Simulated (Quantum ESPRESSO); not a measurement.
TaF3:

```xyz
4
Lattice="3.9012 0.0000 0.0000 0.0000 3.9012 0.0000 0.0000 0.0000 3.9012" Properties=species:S:1:pos:R:3 pbc="T T T"
Ta    0.0000    0.0000    0.0000
F     0.0000    0.0000    1.9506
F     0.0000    1.9506    0.0000
F     1.9506    0.0000    0.0000
```

Base run:

```yaml
Program: Quantum ESPRESSO 7.5
Functional: PBEsol
Potentials_or_basis: GBRV 1.5 PBEsol
Cutoff: 762 eV
Density_cutoff: 6095 eV
k_mesh: 7 × 7 × 7
Occupations: fermi-dirac, width 0.05 eV
Spin: no spin polarisation
Hubbard_terms: Ta d U = 8 eV
```

Its results: band gap on the k mesh none (metal or under the smearing width); pressure 24.9 GPa.

Problem. After a change of settings the same cell gave: band gap on the k mesh none (metal or under the smearing width); pressure 23.7 GPa. Which change was it?
A. hubbard terms from Ta d U = 8 eV to Ta d U = 2 eV
B. hubbard terms from Ta d U = 8 eV to none; hubbard projectors from ortho-atomic to none
C. hubbard terms from Ta d U = 8 eV to Ta d U = 6 eV
D. potentials or basis from GBRV 1.5 PBEsol to PseudoDojo 0.4.1 SR PBE standard; cutoff from 762 eV to 1143 eV; density cutoff from 6095 eV to 4572 eV; hubbard terms from Ta d U = 8 eV to none; hubbard projectors from ortho-atomic to none

Solution. C.

Caveats: U without spin polarisation on a metal has little footing.

Not every run made on this cell is shown here.

Wall-clock times with 4 atoms in the input: PBEsol+U single point (7 runs), 23 to 25 s each on 2 MPI ranks of Arm Neoverse V1; PBEsol band structure (2 runs), 40 to 70 s each on 2 MPI ranks of Arm Neoverse V2. This isn't a like-for-like benchmark. The hosts were shared with other jobs, which can slow a run.
